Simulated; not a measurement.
# MnSiNi: one candidate structure

Aim: relax MnSiNi from this start, structure listed in a database for this formula (P6_3/mmc, No. 194), and see where it ends.

Computed with an electronic-structure code (DFT PBEsol, scalar-relativistic, plane waves, PAW, unless a step's input says otherwise).

### Step 1. The structure to begin with

It takes space group P6_3/mmc (No. 194, hexagonal). Conventional cell: a = 4.056 Å, b = 4.056 Å, c = 4.844 Å, α = 90.00°, β = 90.00°, γ = 120.00°. Mn (site symmetry -6m2) has 5 Si at 2.34 to 2.42 Å and 6 Ni at 2.64 Å in its first shell of neighbours. Si (site symmetry -6m2) has 5 Mn at 2.34 to 2.42 Å and 6 Ni at 2.64 Å in its first shell of neighbours. Around Ni (site symmetry -3m) lie 2 Ni at 2.42 Å and 6 Mn at 2.64 Å and 6 Si at 2.64 Å.

Structure file:

```xyz
6
Lattice="4.0564 0.0000 0.0000 -2.0282 3.5130 0.0000 0.0000 0.0000 4.8442" Properties=species:S:1:pos:R:3 pbc="T T T"
Mn    2.0282    1.1710    3.6332
Mn    0.0000    2.3420    1.2111
Si    0.0000    2.3420    3.6332
Si    2.0282    1.1710    1.2111
Ni    0.0000    0.0000    2.4221
Ni    0.0000    0.0000    0.0000
```

### Step 2. Quick check of gap, pressure and forces

The input, input.yaml:

```yaml
crystal:
  lattice:
    - [4.0564141852, 0.0, 0.0]
    - [-2.0282070926, 3.5129577327, 0.0]
    - [0.0, 0.0, 4.844219]
  atoms:
    - { symbol: Mn, position: [0.66666667, 0.33333333, 0.75], spin: 4.0 }
    - { symbol: Mn, position: [0.33333333, 0.66666667, 0.25], spin: 4.0 }
    - { symbol: Si, position: [0.33333333, 0.66666667, 0.75] }
    - { symbol: Si, position: [0.66666667, 0.33333333, 0.25] }
    - { symbol: Ni, position: [0.0, 0.0, 0.5], spin: 2.0 }
    - { symbol: Ni, position: [0.0, 0.0, 0.0], spin: 2.0 }
basis:
  ecutwfc: 420
kpoints:
  mp_grid: { grid: [6, 6, 4] }
hamiltonian:
  xc: pbesol
scf:
  occupations: { method: gaussian, width: 0.1 }
  lower_state_search: "off"
output:
  forces: true
  stress: true
  eigenvalues: true
  populations: true
magnetization:
  spin_polarized: true
```

The run is started by

```bash
> dft run input.yaml --threads 1 --pin off --max-ram 2560MiB --backend cpu --events-out ev --progress --plain --runs-dir out
```

Log (excerpt; [...] marks lines left out):

```text
Warning: RAYON_NUM_THREADS=1 ignored (pool sized by the plan → 1); use --threads N
[...]
Pseudopotentials: kind: paw
Pseudopotential: Mn, paw, valence charge 15, recommended cutoff 420 eV (normal), Mn.paw
Pseudopotential: Si, paw, valence charge 4, recommended cutoff 420 eV (normal), Si.paw
Pseudopotential: Ni, paw, valence charge 18, recommended cutoff 420 eV (normal), Ni.paw
Functional definition: PBEsol
[...]
Crystal: 6 atoms, lattice volume = 69.030 Å³
Basis set: ecut = 420 eV, 1349 PW (Γ), exchange–correlation on 60×60×72 points (8 copies of the dense FFT grid, shifted against one another)
Bands: 52, of which v1, the nominal top of the filled ones, is band 37 counted from 1 (36 counted from 0)
Symmetry: 24 space group operations
Space group: P63/mmc (ITA 194), of the structure as read, at distance tolerance 4.1e-5 Å
Magnetic group: BNS 194.263 (UNI 1493), of the structure as read, at distance tolerance 4.1e-5 Å
k-points: 21 of 144
[...]
Starting moments: Σ|m| = 12 μB on 4 of 6 sites
[...]
SCF iter   1: F=—  HF=-20590.768424 eV  |F-HF|=—  |Δ(HF+E_count)|=         —  Δρ=1.37e-1 (↑9.77e-2 ↓1.37e-1)  dr2=2.76e0  dr2_m=8.35e0  M=6.863 μB ∫|m|=7.565 μB  β_m=0.30  ethr=3.10e-3  ⟨swp⟩=6.6  Hψ=7930  notcnv=0  defer=12
[...]
spin=Collinear: Kerker preconditioning applied to the charge; magnetization (m = ρ↑ − ρ↓) channel mixes plain (no charge-response kernel on spin).
[...]
Magnetization: 4.3296 μB (39.1648 up, 34.8352 down)
Absolute magnetization: 4.8413 μB (∫|ρ↑−ρ↓|, with the PAW one-centre terms)
Spin contamination: 0.1951 ħ² per cell (⟨S²⟩ above its minimum at these occupations)
Per-site moments (μB) at R_I (Å): [(1.951061258954204, 0.9660633764862788), (1.9510612589542036, 0.9660633764862788), (-0.05186463828330959, 0.9660633764862788), (-0.051864638283309346, 0.9660633764862788), (0.15629262526793314, 0.99912016875), (0.156292625267933, 0.99912016875)]
Free energy (F): -20592.165800 eV
[...]
E sigma→0 (E₀):  -20592.153582 eV
Entropy (-TS):   -0.024436 eV (-4.073 meV/atom)
Fermi energy:    16.487062 eV
[...]
--- Forces (eV/Å), atoms counted from 1 ---
  atom   1  Mn     0.00000000    -0.00000000    -0.00000000
  atom   2  Mn     0.00000000     0.00000000     0.00000000
  atom   3  Si    -0.00000000    -0.00000000    -0.00000000
  atom   4  Si    -0.00000000     0.00000000     0.00000000
  atom   5  Ni     0.00000000     0.00000000     0.00000000
  atom   6  Ni    -0.00000000     0.00000000     0.00000000
[...]
--- Stress (GPa, compression-positive) ---
       -6.454096       0.000000       0.000000
        0.000000      -6.454096      -0.000000
        0.000000      -0.000000      -6.668713
  P = ⅓ Tr σ = -6.5256 GPa (-65.256 kbar)
--- Band table (eV; the first three rows and the last of 42) ---
[...]
--- Löwdin populations: 6 sites ---
  site symbol       q [e]    m [muB]
     0     Mn     14.6758     2.1569
     1     Mn     14.6758     2.1569
     2     Si      4.3974    -0.1349
     3     Si      4.3974    -0.1349
     4     Ni     17.5267     0.1476
     5     Ni     17.5267     0.1476
  spilling = 0.010813 (of n_electrons = 74.000000)
```

Wall time 18 s (1 thread of Arm Neoverse V2, shared host); peak memory 0.43 GiB.

By site:

| atom | moment in the atom's sphere (μB) | Löwdin electrons |
| --- | --- | --- |
| Mn1 | 1.95 | 14.68 |
| Mn2 | 1.95 | 14.68 |
| Si3 | -0.05 | 4.40 |
| Si4 | -0.05 | 4.40 |
| Ni5 | 0.16 | 17.53 |
| Ni6 | 0.16 | 17.53 |

The Löwdin counts miss 0.80 of the 74 electrons, which the atomic orbitals do not span, so they are no charges.

The probe gives pressure -6.5 GPa, largest force 0.00 eV/Å, gap on this mesh none (metal). Stress or forces are large, so a loose relaxation on a coarse mesh comes first.

### Step 3. A loose first relaxation

The input, input.yaml:

```yaml
crystal:
  lattice:
    - [4.0564141852, 0.0, 0.0]
    - [-2.0282070926, 3.5129577327, 0.0]
    - [0.0, 0.0, 4.844219]
  atoms:
    - { symbol: Mn, position: [0.66666667, 0.33333333, 0.75], spin: 2.15 }
    - { symbol: Mn, position: [0.33333333, 0.66666667, 0.25], spin: 2.15 }
    - { symbol: Si, position: [0.33333333, 0.66666667, 0.75] }
    - { symbol: Si, position: [0.66666667, 0.33333333, 0.25] }
    - { symbol: Ni, position: [0.0, 0.0, 0.5], spin: 0.17 }
    - { symbol: Ni, position: [0.0, 0.0, 0.0], spin: 0.17 }
basis:
  ecutwfc: 420
kpoints:
  mp_grid: { grid: [6, 6, 4] }
hamiltonian:
  xc: pbesol
scf:
  occupations: { method: gaussian, width: 0.1 }
  lower_state_search: "off"
output:
  forces: true
  stress: true
  eigenvalues: true
  populations: true
magnetization:
  spin_polarized: true
relax:
  adjacent_minimum: "off"
  f_tol: 0.04
  max_steps: 70
  cell: { stress_tol: 0.4 }
```

The run is started by

```bash
> dft run input.yaml --threads 1 --pin off --max-ram 2560MiB --backend cpu --events-out ev --progress --plain --runs-dir out
```

Log:

```text
Warning: RAYON_NUM_THREADS=1 ignored (pool sized by the plan → 1); use --threads N
Engine: dft, aarch64-unknown-linux-gnu
[... 5 set-up lines as earlier in the session ...]
  exchange = pbesol_x
  correlation = pbesol_c
Crystal: 6 atoms, lattice volume = 69.030 Å³
Basis set: ecut = 420 eV, 1349 PW (Γ), exchange–correlation on 60×60×72 points (8 copies of the dense FFT grid, shifted against one another)
Bands: 48, of which v1, the nominal top of the filled ones, is band 37 counted from 1 (36 counted from 0)
[... 2 set-up lines as earlier in the session ...]
Magnetic group: BNS 194.263 (UNI 1493), of the structure as read, at distance tolerance 4.1e-5 Å
k-points: 21 of 144
Non-local potential: Mn, projectors of the file, l = 0: 3, l = 1: 2, l = 2: 3, l = 3: 1
Non-local potential: Si, projectors of the file, l = 0: 2, l = 1: 2, l = 2: 2
Non-local potential: Ni, projectors of the file, l = 0: 3, l = 1: 2, l = 2: 3, l = 3: 1
PAW form: soft (Blöchl's): semilocal exchange-correlation on the pseudo side does not see the compensation charge
PAW frozen core: Mn, regenerated for the run's functional, and the local potential with it (the file was generated under x = pbe(κ = 0.804, μ = 0.2195149727645171), c = pbe(β = 0.06672455060314922))
PAW frozen core: Si, regenerated for the run's functional, and the local potential with it (the file was generated under x = pbe(κ = 0.804, μ = 0.2195149727645171), c = pbe(β = 0.06672455060314922))
PAW frozen core: Ni, regenerated for the run's functional, and the local potential with it (the file was generated under x = pbe(κ = 0.804, μ = 0.2195149727645171), c = pbe(β = 0.06672455060314922))
PAW one-centre angular grid: Mn, 590 points (default); XC on 64 Gauss nodes
PAW one-centre angular grid: Si, 110 points (default); XC on 64 Gauss nodes
PAW one-centre angular grid: Ni, 590 points (default); XC on 64 Gauss nodes
Initial density: superposition of atomic densities (chi_scale 0.1, normalization cell)
Starting moments: Σ|m| = 4.64 μB on 4 of 6 sites
Initial wavefunctions: pseudopotential atomic-orbital guess
Functional: x = pbesol(κ = 0.804, μ = 0.12345679012345678), c = pbesol(β = 0.046)
SCF iter   1: F=—  HF=-20592.375166 eV  |F-HF|=—  |Δ(HF+E_count)|=         —  Δρ=4.25e-2 (↑4.25e-2 ↓4.15e-2)  dr2=3.93e0  dr2_m=1.18e-1  M=4.047 μB ∫|m|=4.352 μB  β_m=0.30  ethr=3.10e-3  ⟨swp⟩=5.6  Hψ=6857  notcnv=0
preconditioner: auto → Kerker (q_TF=auto, 2.760 Å⁻¹)  [metal: Δε(μ)=0.006 eV  Ē_g=6.861 eV  σ=0.100 eV  W_gap=0.03  n_scr=22 (ndim 8)  ℏωp=29.0 eV  f_vac=0.000  D(μ)=6.89/eV (n_scr^D=84)]
spin=Collinear: Kerker preconditioning applied to the charge; magnetization (m = ρ↑ − ρ↓) channel mixes plain (no charge-response kernel on spin).
SCF iter   2: F=—  HF=-20592.512532 eV  |F-HF|=—  |Δ(HF+E_count)|=   1.37e-1  Δρ=5.40e-2 (↑4.33e-2 ↓5.40e-2)  dr2=5.30e0  dr2_m=9.22e-2  M=3.936 μB ∫|m|=4.273 μB  β_m=0.30  ethr=3.10e-3  ⟨swp⟩=2.9  Hψ=3190  notcnv=0  defer=153
SCF iter   3: F=—  HF=-20592.274944 eV  |F-HF|=—  |Δ(HF+E_count)|=   2.38e-1  Δρ=2.15e-2 (↑2.15e-2 ↓1.89e-2)  dr2=9.57e-1  dr2_m=3.48e-2  M=4.061 μB ∫|m|=4.428 μB  β_m=0.30  ethr=3.10e-3  ⟨swp⟩=2.3  Hψ=2661  notcnv=0  defer=151
SCF iter   4: F=—  HF=-20592.121129 eV  |F-HF|=—  |Δ(HF+E_count)|=   1.54e-1  Δρ=7.21e-3 (↑7.21e-3 ↓6.23e-3)  dr2=1.96e-2  dr2_m=1.96e-2  M=4.083 μB ∫|m|=4.475 μB  β_m=0.30  ethr=1.29e-3  ⟨swp⟩=2.0  Hψ=2926  notcnv=0  defer=159
SCF iter   5: F=—  HF=-20592.138426 eV  |F-HF|=—  |Δ(HF+E_count)|=   1.73e-2  Δρ=5.83e-3 (↑5.83e-3 ↓5.20e-3)  dr2=1.60e-2  dr2_m=1.17e-2  M=4.100 μB ∫|m|=4.512 μB  β_m=0.30  ethr=2.65e-5  ⟨swp⟩=2.1  Hψ=2589  notcnv=0  defer=159
SCF iter   6: F=—  HF=-20592.150412 eV  |F-HF|=—  |Δ(HF+E_count)|=   1.20e-2  Δρ=3.57e-3 (↑3.13e-3 ↓3.57e-3)  dr2=1.63e-3  dr2_m=6.63e-3  M=4.109 μB ∫|m|=4.537 μB  β_m=0.30  ethr=2.16e-5  ⟨swp⟩=2.0  Hψ=3239  notcnv=0  defer=159
SCF iter   7: F=—  HF=-20592.155894 eV  |F-HF|=—  |Δ(HF+E_count)|=   5.48e-3  Δρ=2.87e-3 (↑2.69e-3 ↓2.87e-3)  dr2=6.89e-4  dr2_m=4.74e-3  M=4.132 μB ∫|m|=4.572 μB  β_m=1.00  ethr=2.20e-6  ⟨swp⟩=2.1  Hψ=3015  notcnv=0  defer=159
SCF iter   8: F=—  HF=-20592.160493 eV  |F-HF|=—  |Δ(HF+E_count)|=   4.60e-3  Δρ=1.71e-3 (↑1.59e-3 ↓1.71e-3)  dr2=8.38e-4  dr2_m=1.47e-3  M=4.176 μB ∫|m|=4.648 μB  β_m=1.00  ethr=9.31e-7  ⟨swp⟩=2.0  Hψ=3387  notcnv=0  defer=159
SCF iter   9: F=—  HF=-20592.161421 eV  |F-HF|=—  |Δ(HF+E_count)|=   9.28e-4  Δρ=9.41e-4 (↑8.54e-4 ↓9.41e-4)  dr2=3.47e-4  dr2_m=4.01e-4  M=4.202 μB ∫|m|=4.682 μB  β_m=1.00  ethr=9.31e-7  ⟨swp⟩=2.1  Hψ=2581  notcnv=0  defer=159
SCF iter  10: F=—  HF=-20592.162902 eV  |F-HF|=—  |Δ(HF+E_count)|=   1.48e-3  Δρ=1.23e-3 (↑1.23e-3 ↓1.11e-3)  dr2=2.10e-3  dr2_m=2.67e-5  M=4.202 μB ∫|m|=4.688 μB  β_m=0.30  ethr=4.70e-7  ⟨swp⟩=2.0  Hψ=3330  notcnv=0  defer=159
Mixer restart at iter 10: flushing history
spin-set hold released at iteration 10 (site moments contracting): the magnetisation degrees of freedom join the quasi-Newton model from the next iteration; the mixer history was flushed
SCF iter  11: F=—  HF=-20592.164036 eV  |F-HF|=—  |Δ(HF+E_count)|=   1.13e-3  Δρ=1.42e-3 (↑1.15e-3 ↓1.42e-3)  dr2=2.67e-3  dr2_m=2.39e-4  M=4.223 μB ∫|m|=4.708 μB  β_m=0.36  ethr=4.70e-7  ⟨swp⟩=2.0  Hψ=3337  notcnv=0  defer=159
SCF iter  12: F=—  HF=-20592.165047 eV  |F-HF|=—  |Δ(HF+E_count)|=   1.01e-3  Δρ=2.18e-3 (↑2.18e-3 ↓1.88e-3)  dr2=8.66e-3  dr2_m=3.35e-4  M=4.229 μB ∫|m|=4.716 μB  β_m=0.11  ethr=4.70e-7  ⟨swp⟩=2.0  Hψ=3430  notcnv=0  defer=159
SCF iter  13: F=—  HF=-20592.165122 eV  |F-HF|=—  |Δ(HF+E_count)|=   7.53e-5  Δρ=9.98e-4 (↑9.98e-4 ↓9.92e-4)  dr2=1.22e-5  dr2_m=6.19e-4  M=4.251 μB ∫|m|=4.737 μB  β_m=0.11  ethr=4.70e-7  ⟨swp⟩=2.2  Hψ=3213  notcnv=0  defer=159
SCF iter  14: F=—  HF=-20592.165295 eV  |F-HF|=—  |Δ(HF+E_count)|=   1.72e-4  Δρ=8.16e-4 (↑7.37e-4 ↓8.16e-4)  dr2=1.41e-5  dr2_m=3.78e-4  M=4.262 μB ∫|m|=4.751 μB  β_m=0.11  ethr=1.65e-8  ⟨swp⟩=2.0  Hψ=3466  notcnv=0  defer=159
SCF iter  15: F=—  HF=-20592.165480 eV  |F-HF|=—  |Δ(HF+E_count)|=   1.85e-4  Δρ=5.60e-4 (↑5.21e-4 ↓5.60e-4)  dr2=1.42e-5  dr2_m=1.68e-4  M=4.277 μB ∫|m|=4.768 μB  β_m=0.42  ethr=1.65e-8  ⟨swp⟩=2.0  Hψ=3348  notcnv=0  defer=159
SCF iter  16: F=—  HF=-20592.165800 eV  |F-HF|=—  |Δ(HF+E_count)|=   3.20e-4  Δρ=2.10e-4 (↑2.10e-4 ↓8.78e-5)  dr2=1.38e-5  dr2_m=1.06e-5  M=4.329 μB ∫|m|=4.827 μB  β_m=0.58  ethr=1.65e-8  ⟨swp⟩=3.0  Hψ=3830  notcnv=0  defer=159
SCF iter  17: F=—  HF=-20592.165799 eV  |F-HF|=—  |Δ(HF+E_count)|=   1.09e-6  Δρ=1.20e-4 (↑1.20e-4 ↓2.43e-5)  dr2=6.02e-6  dr2_m=3.09e-6  M=4.328 μB ∫|m|=4.827 μB  β_m=0.79  ethr=1.65e-8  ⟨swp⟩=2.0  Hψ=2416  notcnv=0  defer=159
SCF iter  18: F=—  HF=-20592.165800 eV  |F-HF|=—  |Δ(HF+E_count)|=   1.16e-6  Δρ=4.20e-5 (↑3.93e-5 ↓4.20e-5)  dr2=3.09e-6  dr2_m=2.73e-7  M=4.330 μB ∫|m|=4.829 μB  β_m=0.84  ethr=8.14e-9  ⟨swp⟩=2.0  Hψ=2742  notcnv=0  defer=159
SCF iter  19: F=—  HF=-20592.165800 eV  |F-HF|=—  |Δ(HF+E_count)|=   2.02e-7  Δρ=6.00e-5 (↑4.74e-5 ↓6.00e-5)  dr2=6.36e-6  dr2_m=3.65e-8  M=4.330 μB ∫|m|=4.829 μB  β_m=0.89  ethr=4.18e-9  ⟨swp⟩=2.0  Hψ=2490  notcnv=0  defer=159
SCF iter  20: F=—  HF=-20592.165800 eV  |F-HF|=—  |Δ(HF+E_count)|=   3.69e-7  Δρ=9.93e-6 (↑4.71e-6 ↓9.93e-6)  dr2=1.20e-7  dr2_m=5.34e-9  M=4.330 μB ∫|m|=4.829 μB  β_m=0.76  ethr=4.18e-9  ⟨swp⟩=1.7  Hψ=2025  notcnv=0  defer=159
SCF iter  21: F=—  HF=-20592.165800 eV  |F-HF|=—  |Δ(HF+E_count)|=   5.65e-9  Δρ=1.03e-5 (↑1.00e-5 ↓1.03e-5)  dr2=2.51e-7  dr2_m=9.42e-10  M=4.330 μB ∫|m|=4.829 μB  β_m=0.76  ethr=1.35e-10  ⟨swp⟩=9.5  Hψ=7672  notcnv=0
SCF iter  22: F=-20592.165800 eV  HF=-20592.165800 eV  |F-HF|=6.58e-9  |Δ(HF+E_count)|=   1.21e-8  Δρ=1.91e-6 (↑1.91e-6 ↓1.67e-6)  dr2=7.27e-9  dr2_m=9.80e-11  M=4.330 μB ∫|m|=4.829 μB  ethr=1.35e-10  ⟨swp⟩=2.1  Hψ=5612  notcnv=0
SCF 1 converged in 22 iterations: F = -20592.165800 eV  dr2 = 7.27e-9
relax step   1: F+E_penalty+E_count = -20592.16579957 eV  Δ(F+E_penalty+E_count) = +0.000e0 eV  max|allowed force component| = 1.261e-16 eV/Å  Δτ_max = 0.0000 Å  P = -6.526 GPa  Ω = 69.030 Å³  (22 SCF iters, dr2 threshold 1.00e-7 eV, accepted)
[... 18 lines left out ...]
relax step   2: F+E_penalty+E_count = -20592.21066723 eV  Δ(F+E_penalty+E_count) = -4.487e-2 eV  max|allowed force component| = 7.401e-17 eV/Å  Δτ_max = 0.0000 Å  P = -3.505 GPa  Ω = 67.617 Å³  energy of the carried Pulay correction = +4.249e-4 eV  (9 SCF iters, dr2 threshold 6.00e-7 eV, accepted)
[... 16 lines left out ...]
relax step   3: F+E_penalty+E_count = -20592.22655038 eV  Δ(F+E_penalty+E_count) = -1.588e-2 eV  max|allowed force component| = 2.313e-17 eV/Å  Δτ_max = 0.0000 Å  P = +0.537 GPa  Ω = 66.036 Å³  energy of the carried Pulay correction = +9.108e-4 eV  (10 SCF iters, dr2 threshold 6.00e-7 eV, accepted)
[... 13 lines left out ...]
relax step   4: F+E_penalty+E_count = -20592.22690670 eV  Δ(F+E_penalty+E_count) = -3.563e-4 eV  max|allowed force component| = 2.776e-16 eV/Å  Δτ_max = 0.0000 Å  P = -0.031 GPa  Ω = 66.239 Å³  energy of the carried Pulay correction = +8.477e-4 eV  (8 SCF iters, dr2 threshold 6.00e-7 eV, accepted)
[... 12 lines left out ...]
relax step   5: F+E_penalty+E_count = -20592.22614913 eV  Δ(F+E_penalty+E_count) = +7.576e-4 eV  max|allowed force component| = 1.480e-16 eV/Å  Δτ_max = 0.0000 Å  P = -0.035 GPa  Ω = 66.239 Å³  stress off target by 1.21e-1 GPa  SCF on the basis re-selected at this cell (its energy is not comparable with the rows above)  (6 SCF iters)
basis re-selected at this cell: Δ(F+E_penalty+E_count) = +7.576e-4 eV, ΔP = -0.004 GPa vs the last step (what re-selecting the basis moved, of the pressure what is left beyond the Pulay correction that the steps carried, after the strain that the cell walked since its last selection, with what the two solves' SCF thresholds leave and, on support functions, any second-order correction that the steps lacked; it is no measure of the basis error at this ecutwfc). The dense FFT grid was sized anew with the basis: this SCF ran on 27×27×32 points, the steps before it on 30×30×36, so part of this shift can come from that change (see relax.cell in the input reference). This SCF's stress stands 1.21e-1 GPa from its target on what of the cell is left free (relax.cell.stress_tol is 4.00e-1 GPa) and its largest allowed force component is 1.48e-16 eV/Å (relax.f_tol is 4.00e-2 eV/Å): within both
SCF converged after 6 iterations
Magnetization: 3.7572 μB (38.8786 up, 35.1214 down)
Absolute magnetization: 4.1991 μB (∫|ρ↑−ρ↓|, with the PAW one-centre terms)
Spin contamination: 0.1474 ħ² per cell (⟨S²⟩ above its minimum at these occupations)
Per-site moments (μB) at R_I (Å): [(1.6709856629593975, 0.9532717408749486), (1.6709856629593975, 0.9532717408749486), (-0.04228061022762376, 0.9532717408749486), (-0.04228061022762371, 0.9532717408749486), (0.15807858674226447, 0.9846296787699784), (0.1580785867422643, 0.9846296787699784)]
Free energy (F): -20592.226149 eV
Harris-Foulkes:  -20592.226149 eV  (|F-HF|=8.19e-10)
Internal energy: -20592.199521 eV  (E = F + TS)
E sigma→0 (E₀):  -20592.212835 eV
Entropy (-TS):   -0.026628 eV (-4.438 meV/atom)
Fermi energy:    17.335136 eV
--- Per-component energies (eV) ---
  E_band       = -911.658099
  E_kinetic    = 1281.807013
  E_local      = -11992.889170  (includes V_loc(G=0)·N_el)
  E_nonlocal   = 1811.734736
  E_hartree    = 5129.192563
  E_xc         = -513.577153
  E_vxc        = -615.091416  (∫ρ·V_xc dr)
  E_paw        = -6732.687025  (= ΣΔE_a)
  E_vpaw       = -1655.606456  (= ΣTr[D̂ρ^β])
  E_aug_tail   = 0.000992  (compensation charges beyond the density's cutoff)
  E_ewald      = -9576.578478
  E_core_change = 0.797000  (= ΣΔE_core)
  E_smearing   = -0.026628  (= −TS)
  E_closure    = -0.000000  (closes the sum)
  Σ components = -20592.226149   (vs F -20592.226149, Δ=0.00e0)
--- Forces (eV/Å), atoms counted from 1 ---
  atom   1  Mn     0.00000000     0.00000000    -0.00000000
  atom   2  Mn     0.00000000    -0.00000000     0.00000000
  atom   3  Si     0.00000000     0.00000000    -0.00000000
  atom   4  Si    -0.00000000    -0.00000000     0.00000000
  atom   5  Ni    -0.00000000     0.00000000     0.00000000
  atom   6  Ni    -0.00000000     0.00000000     0.00000000
  max |Σ_I F_I| component: 6.94e-18 eV/Å
--- Stress (GPa, compression-positive) ---
        0.007517      -0.000000      -0.000000
        0.000000       0.007517       0.000000
       -0.000000       0.000000      -0.121168
  P = ⅓ Tr σ = -0.0354 GPa (-0.354 kbar)
--- Band table (eV; the first three rows and the last of 42) ---
  k-point 0 ↑: bands = ["-85.7808", "-85.7609", "-62.1385", "-62.1353", "-46.4265", "-46.3231", "-46.3231", "-46.3047", "-46.3047", "-46.2426", "-31.0975", "-31.0672", "-31.0598", "-31.0598", "-31.0474", "-31.0474", "5.0623", "9.4669", "11.4574", "12.3127", "12.3127", "13.3361", "13.6059", "13.6059", "13.6142", "13.6142", "14.0614", "14.0614", "16.0159", "16.0537", "16.0537", "16.1695", "16.1695", "16.4228", "16.4228", "16.9790", "16.9790", "17.3008", "17.4992", "20.5496", "20.5496", "20.6097", "20.7582", "20.7582", "20.8107", "22.2308", "22.4114", "22.4114"]
[... 3 lines left out ...]
--- Relaxed structure (4 steps of the walk, 4 accepted, 1 SCFs on fresh bases) ---
  F+E_penalty+E_count = -20592.22614913 eV   max|allowed force component| = 1.480e-16 eV/Å   (the final SCF, on the basis selected at the relaxed cell)
  cell:  # Å, volume = 66.2394 Å³
    - [4.00270324512738, 0.0, -2.5392678830101e-34]
    - [-2.00135162256369, 3.4664426940907225, -1.8034526502453527e-18]
    - [-2.8428979612480088e-34, -2.486884346103579e-18, 4.773962078884744]
  atoms:
    - { symbol: Mn, position: [0.6666666666666667, 0.3333333333333334, 0.75] }
    - { symbol: Mn, position: [0.3333333333333334, 0.6666666666666669, 0.25] }
    - { symbol: Si, position: [0.3333333333333334, 0.6666666666666669, 0.75] }
    - { symbol: Si, position: [0.6666666666666667, 0.3333333333333334, 0.25] }
    - { symbol: Ni, position: [7.222237291452134e-35, 4.81482486096809e-35, 0.5] }
    - { symbol: Ni, position: [4.5421442439247016e-35, 5.234892493904781e-35, 5.521845111746244e-37] }
--- Löwdin populations: 6 sites ---
  site symbol       q [e]    m [muB]
     0     Mn     14.7290     1.8513
     1     Mn     14.7290     1.8513
     2     Si      4.3460    -0.1160
     3     Si      4.3460    -0.1160
     4     Ni     17.5211     0.1506
     5     Ni     17.5211     0.1506
  spilling = 0.010914 (of n_electrons = 74.000000)
```

It took 62 s on 1 thread of Arm Neoverse V2, shared host; peak memory 0.45 GiB.

Step by step:

| step | energy from step 1 (eV/cell) | largest force component (eV/Å) | pressure (GPa) | volume (Å³) |
| --- | --- | --- | --- | --- |
| 1 | 0.0000 | 0.0000 | -6.53 | 69.03 |
| 2 | -0.0449 | 0.0000 | -3.51 | 67.62 |
| 3 | -0.0608 | 0.0000 | 0.54 | 66.04 |
| 4 | -0.0611 | 0.0000 | -0.03 | 66.24 |
| 5 | -0.0603 | 0.0000 | -0.04 | 66.24 |

Step 1 is the start. Step 5 repeats the geometry before it on a plane-wave basis chosen anew for that cell, so its energy need not be comparable with the rows above.

|  | before | after | change |
| --- | --- | --- | --- |
| a (Å) | 4.056 | 4.003 | -1.3 % |
| b (Å) | 4.056 | 4.003 | -1.3 % |
| c (Å) | 4.844 | 4.774 | -1.5 % |
| volume (Å³/atom) | 11.51 | 11.04 | -4.0 % |
| shortest distance (Å) | 2.342 | 2.311 | -1.3 % |
| space group (0.01 Å) | P6_3/mmc | P6_3/mmc | same |

Forces and stress were held to the start's 24 operations: a distortion of lower symmetry was not tested.

Per atom:

| atom | moment in the atom's sphere (μB) | Löwdin electrons |
| --- | --- | --- |
| Mn1 | 1.67 | 14.73 |
| Mn2 | 1.67 | 14.73 |
| Si3 | -0.04 | 4.35 |
| Si4 | -0.04 | 4.35 |
| Ni5 | 0.16 | 17.52 |
| Ni6 | 0.16 | 17.52 |

The Löwdin counts miss 0.81 of the 74 electrons, which the atomic orbitals do not span, so they are no charges.

(Part 1 of 2 ends here.)
